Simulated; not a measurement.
Relax this structure to zero stress and force, keeping its symmetry:

```xyz
2
Lattice="3.2481 0.0000 0.0000 0.0000 3.2481 0.0000 0.0000 0.0000 3.2481" Properties=species:S:1:pos:R:3 pbc="T T T"
Hf    0.0000    0.0000    0.0000
Ru    1.6241    1.6241    1.6241
```

Computed with DFT PBE+D3(BJ), scalar-relativistic, plane waves, PAW.

Plane waves to 420 eV, a k mesh through Γ of 14×14×14 on the computed 2-atom cell and Gaussian smearing (0.10 eV); no spin polarisation.

What does it relax to?

The volume decreases by 0.46 Å³/atom to 16.67 Å³/atom, and the energy falls by 7.8 meV/atom. Final structure:
```cif
data_structure
_symmetry_space_group_name_H-M 'Pm-3m'
_symmetry_Int_Tables_number 221
_cell_length_a 3.2186
_cell_length_b 3.2186
_cell_length_c 3.2186
_cell_angle_alpha 90.000
_cell_angle_beta 90.000
_cell_angle_gamma 90.000
_cell_volume 33.34
loop_
_atom_site_label
_atom_site_type_symbol
_atom_site_symmetry_multiplicity
_atom_site_Wyckoff_symbol
_atom_site_fract_x
_atom_site_fract_y
_atom_site_fract_z
_atom_site_occupancy
Hf1 Hf 1 a 0.00000 0.00000 0.00000 1
Ru1 Ru 1 b 0.50000 0.50000 0.50000 1
```

Spin–orbit coupling is left out, which can shift energies with elements as heavy as these.

Cost: 1 run of about 0.54 core-minutes, on Arm Neoverse V1 (shared hosts).